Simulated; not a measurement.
How the vibrations of TaC change with volume

All numbers below come from DFT PBEsol, scalar-relativistic, plane waves, PAW. Settings: 420 eV plane-wave cutoff, Γ-centred 16×16×16 mesh, Fermi-Dirac smearing of 0.15 eV. No spin polarisation. Phonons by linear response, acoustic sum rule imposed.

Equilibrium structure at this level:
```cif
data_structure
_symmetry_space_group_name_H-M 'Fm-3m'
_symmetry_Int_Tables_number 225
_cell_length_a 4.4404
_cell_length_b 4.4404
_cell_length_c 4.4404
_cell_angle_alpha 90.000
_cell_angle_beta 90.000
_cell_angle_gamma 90.000
_cell_volume 87.55
loop_
_atom_site_label
_atom_site_type_symbol
_atom_site_symmetry_multiplicity
_atom_site_Wyckoff_symbol
_atom_site_fract_x
_atom_site_fract_y
_atom_site_fract_z
_atom_site_occupancy
Ta1 Ta 4 a 0.00000 0.00000 0.00000 1
C1 C 4 b 0.50000 0.00000 0.00000 1
```

In a metal, frequencies depend on the k mesh and the smearing, soft modes most. Spin–orbit coupling is left out, which can shift energies with elements as heavy as these.

Cells at 0.98 and 1.02 times the equilibrium volume were relaxed in shape and atoms as far as symmetry leaves them free; γ = −d ln ν / d ln V, modes matched by rank.

(1) Give the optical frequencies at Γ (cm⁻¹) at the three volumes and the mode Grüneisen parameters.

(2) What pressures hold the two strained cells, and what bulk modulus follows?

Results:

(1)
| 0.98 V | V | 1.02 V | γ | degeneracy |
| --- | --- | --- | --- | --- |
| 582 | 560 | 538 | 1.96 | 3 |

(2) 7.24 GPa at 0.98 V and -6.52 GPa at 1.02 V, so B = −dP/d ln V ≈ 344 GPa.

Cost: 6 runs of about 0.72 core-minutes in all, on AMD EPYC 9R45 (Zen 5) (shared hosts).